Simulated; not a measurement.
## YSnAu: settings compared

The command:

```bash
dft run input.yaml --threads 1 --pin off --max-ram 2560MiB --backend cpu --events-out ev --progress --plain --runs-dir out
```

input.yaml:

```yaml
crystal:
  lattice:
    - [2.326636, 4.029851, 0.0]
    - [-2.326636, 4.029851, 0.0]
    - [0.0, 0.0, 7.400865]
  atoms:
    - { symbol: Sn, position: [0.6667, 0.6666, 0.47249] }
    - { symbol: Sn, position: [0.3334, 0.3333, 0.97249] }
    - { symbol: "Y", position: [0.0, 0.0, 0.2498] }
    - { symbol: "Y", position: [0.0, 0.0, 0.7498] }
    - { symbol: Au, position: [0.6667, 0.6666, 0.07] }
    - { symbol: Au, position: [0.3334, 0.3333, 0.57] }
  symmetry: { tolerance: 0.0003 }
kpoints:
  mp_grid: { grid: [5, 5, 3], shift: [0, 0, 0] }
magnetization:
  spin_polarized: false
scf:
  occupations: { method: fermi_dirac }
hamiltonian:
  pseudopotentials: { kind: paw }
  xc: pbe
basis:
  ecutwfc: 420
output:
  forces: true
  stress: true
  eigenvalues: true
```

Origin of the cell: a database entry, scaled a little.

The smearing width isn't typed, so it takes its default of 0.1 eV.

Output of this run (shortened):

```
Warning: the atoms were moved onto the symmetric positions of the space group found under crystal.symmetry.tolerance 3.0e-4 (fractional; no operation is sought that the atoms, as they stand i […]
Pseudopotentials: kind: paw
Pseudopotential: Sn, paw, valence charge 14, recommended cutoff 420 eV (normal), Sn.paw
Pseudopotential: Y, paw, valence charge 11, recommended cutoff 420 eV (normal), Y.paw
Pseudopotential: Au, paw, valence charge 19, recommended cutoff 420 eV (normal), Au.paw
Functional definition: PBE
  exchange = pbe_x(kappa = kappa, mu = beta*pi^2/3)
  correlation = pbe_c(beta = beta)
Crystal: 6 atoms, lattice volume = 138.781 Å³
Basis set: ecut = 420 eV, 2707 PW (Γ), exchange–correlation on 64×64×100 points (8 copies of the dense FFT grid, shifted against one another)
Bands: 53, of which v1, the nominal top of the filled ones, is band 44 counted from 1 (43 counted from 0)
Symmetry: 12 space group operations
[… 8 lines left out …]
Initial density: superposition of atomic densities (neutral atoms: chi_scale 0, normalization atom), corrected by the library's trained network
Functional: x = pbe(κ = 0.804, μ = 0.219515), c = pbe(β = 0.066725)
SCF iter   1: F=—  HF=-46049.433743 eV  Δρ=2.16e-3  dr2=9.50e-3
SCF iter   2: F=—  HF=-46049.434052 eV  Δρ=1.14e-3  dr2=2.45e-3
SCF iter   3: F=—  HF=-46049.433860 eV  Δρ=4.01e-4  dr2=3.51e-4
SCF iter   4: F=—  HF=-46049.433819 eV  Δρ=9.28e-5  dr2=1.48e-5
SCF iter   5: F=—  HF=-46049.433848 eV  Δρ=2.72e-5  dr2=1.23e-6
SCF iter   6: F=—  HF=-46049.433848 eV  Δρ=8.41e-6  dr2=1.31e-7
SCF iter   7: F=-46049.433848 eV  HF=-46049.433848 eV  Δρ=3.33e-6  dr2=2.68e-8
SCF 1 converged in 7 iterations: F = -46049.433848 eV  dr2 = 2.68e-8
SCF converged after 7 iterations
Free energy (F): -46049.433848 eV
Harris-Foulkes:  -46049.433848 eV  (|F-HF|=1.04e-8)
Internal energy: -46049.397630 eV  (E = F + TS)
E sigma→0 (E₀):  -46049.415739 eV
Entropy (-TS):   -0.036218 eV (-6.036 meV/atom)
Fermi energy:    14.372905 eV
--- Per-component energies (eV) ---
  E_band       = -907.437218
  E_kinetic    = 2198.566856
  E_local      = -7483.513683  (includes V_loc(G=0)·N_el)
  E_nonlocal   = 177.936194
  E_hartree    = 3446.073857
  E_xc         = -1571.871318
  E_vxc        = -1146.982538  (∫ρ·V_xc dr)
  E_paw        = -33339.592852  (= ΣΔE_a)
  E_vpaw       = -1545.605780  (= ΣTr[D̂ρ^β])
  E_aug_tail   = 0.002828  (compensation charges beyond the density's cutoff)
  E_ewald      = -9476.999511
  E_smearing   = -0.036218  (= −TS)
  Σ components = -46049.433848   (vs F -46049.433848, Δ=0.00e0)
--- Forces (eV/Å), atoms counted from 1 ---
  atom   1  Sn     0.000000     0.000000     0.007468
  atom   2  Sn     0.000000     0.000000     0.007468
  atom   3  Y     -0.000000    -0.000000    -0.042117
  atom   4  Y      0.000000     0.000000    -0.042117
  atom   5  Au     0.000000     0.000000     0.034672
  atom   6  Au     0.000000    -0.000000     0.034672
  max |Σ_I F_I| component: 4.50e-5 eV/Å
--- Stress (GPa, compression-positive) ---
        3.134695       0.000000      -0.000000
       -0.000000       3.134695      -0.000000
       -0.000000      -0.000000       2.095537
  P = ⅓ Tr σ = 2.7883 GPa (27.883 kbar)
```

The same input was run again with these changes:

1. `kpoints.mp_grid.grid` [5, 5, 3] → [2, 2, 2]; `accuracy` default → low; `hamiltonian.hubbard` default → { sites: [{ species: Au, l: d, u_eff: 2.0 }], double_counting: fll }
2. `scf.algorithm` default → direct_min; `basis.xc_grid` default → 4
3. `scf.mixing.algorithm` default → msr1; `scf.mixing.beta` default → 0.1
4. `hamiltonian.hubbard` default → { sites: [{ species: Sn, l: f, u_eff: 30.0 }] }; `scf.max_iter` default → 50

```tsv
run	end	SCF iterations	P (GPa)	max force component (eV/Å)	moment (μB)	ΔE(σ→0) (meV/atom)
base	converged	7	2.79	0.042	–	0
1	converged	9	3.05	0.328	–	–
2	converged	7	2.79	0.042	–	0.00
3	converged	10	2.79	0.042	–	0.00
4	input refused	0	–	–	–	–
```

Energies are compared only where functional, datasets, charge and starting cell are the same.

Not properties of the system: run 1 (too coarse or loose: `kpoints.mp_grid.grid` = [2, 2, 2], `accuracy` = low).

Caveats of the base run: no spin-orbit coupling, though heavy elements are present; the k mesh is coarse if the cell is a metal.

Time of the base run: 7.4 s of wall time on 1 CPU thread(s) of a shared host, from the program's own first density.
